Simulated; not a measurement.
TaGa3: single run

Run with:

```bash
dft run input.yaml --threads 1 --pin off --max-ram 2560MiB --backend cpu --events-out ev --progress --plain --runs-dir out
```

The input file (plane waves):

```yaml
crystal:
  lattice:
    - [0.0, 3.77917, 0.0]
    - [3.77917, 0.0, 0.0]
    - [1.889585, 1.889585, -4.457227]
  atoms:
    - { symbol: Ga, position: [0.5, 0.5, 0.0] }
    - { symbol: Ta, position: [0.0, 0.0, 0.0] }
    - { symbol: Ga, position: [0.75, 0.25, 0.5] }
    - { symbol: Ga, position: [0.25, 0.75, 0.5] }
  symmetry: { tolerance: 0.0003 }
kpoints:
  mp_grid: { grid: [5, 5, 5], shift: [0, 0, 0] }
magnetization:
  spin_polarized: false
scf:
  occupations: { method: gaussian, width: 0.0106 }
  mixing: { algorithm: anderson, beta: 0.95, ndim: 1, preconditioner: none }
  max_iter: 60
hamiltonian:
  pseudopotentials: { kind: paw }
  xc: pbe
basis:
  ecutwfc: 420
output:
  forces: true
  stress: true
  eigenvalues: true
```

Origin of the cell: a database entry, scaled a little.

Output (shortened):

```
Pseudopotentials: kind: paw
Pseudopotential: Ga, paw, valence charge 13, recommended cutoff 420 eV (normal), Ga.paw
Pseudopotential: Ta, paw, valence charge 13, recommended cutoff 420 eV (normal), Ta.paw
Functional definition: PBE
  exchange = pbe_x(kappa = kappa, mu = beta*pi^2/3)
  correlation = pbe_c(beta = beta)
Crystal: 4 atoms, lattice volume = 63.659 Å³
Basis set: ecut = 420 eV, 1259 PW (Γ), exchange–correlation on 54×54×72 points (8 copies of the dense FFT grid, shifted against one another)
Bands: 32, of which v1, the nominal top of the filled ones, is band 26 counted from 1 (25 counted from 0)
Symmetry: 16 space group operations
Space group: I4/mmm (ITA 139), of the structure as read, at distance tolerance 1.2e-3 Å
k-points: 18 of 125
[… 4 lines left out …]
Initial density: superposition of atomic densities (neutral atoms: chi_scale 0, normalization atom), corrected by the library's trained network
Functional: x = pbe(κ = 0.804, μ = 0.219515), c = pbe(β = 0.066725)
SCF iter   1: F=—  HF=-21281.928038 eV  Δρ=2.60e-3  dr2=5.67e-3
SCF iter   2: F=—  HF=-21281.937114 eV  Δρ=4.40e-3  dr2=3.73e-2  defer=25
SCF iter   3: F=—  HF=-21282.003174 eV  Δρ=1.30e-2  dr2=3.28e-1  defer=25
SCF iter   4: F=—  HF=-21282.573638 eV  Δρ=3.72e-2  dr2=2.73e0  defer=27
[… 41 lines left out …]
SCF iter  46: F=—  HF=-21281.928294 eV  Δρ=2.76e-4  dr2=4.67e-5
SCF iter  47: F=—  HF=-21281.928277 eV  Δρ=2.66e-5  dr2=2.28e-7
SCF iter  48: F=-21281.928276 eV  HF=-21281.928276 eV  Δρ=9.40e-6  dr2=5.84e-8
SCF iter  49: F=-21281.928276 eV  HF=-21281.928276 eV  Δρ=9.40e-6  dr2=5.84e-8
SCF 1 converged in 49 iterations: F = -21281.928276 eV  dr2 = 5.84e-8
SCF converged after 49 iterations
Free energy (F): -21281.928276 eV
Harris-Foulkes:  -21281.928276 eV  (|F-HF|=8.35e-8)
Internal energy: -21281.928276 eV  (E = F + TS)
E sigma→0 (E₀):  -21281.928276 eV
Fermi energy:    15.076223 eV
[… 15 lines left out …]
--- Forces (eV/Å), atoms counted from 1 ---
  atom   1  Ga     0.000000     0.000000     0.000000
  atom   2  Ta     0.000000     0.000000     0.000000
  atom   3  Ga     0.000000     0.000000    -0.000000
  atom   4  Ga     0.000000     0.000000     0.000000
  max |Σ_I F_I| component: 0.0 eV/Å
--- Stress (GPa, compression-positive) ---
        3.569006       0.000000       0.000000
        0.000000       3.569006       0.000000
        0.000000       0.000000      -1.998570
  P = ⅓ Tr σ = 1.7131 GPa (17.131 kbar)
```

**Question.** What went wrong?

**Answer.** It holds mixing far too strong: `scf.mixing` typed as { algorithm: anderson, beta: 0.95, ndim: 1, preconditioner: none }. Self-consistency was reached. It reached the result of a sound input all the same, in 49 SCF iterations against 6.

It ran for 2 min on 1 thread of Arm Neoverse V2 (shared host), peak memory 0.4 GiB, from the program's own first density.
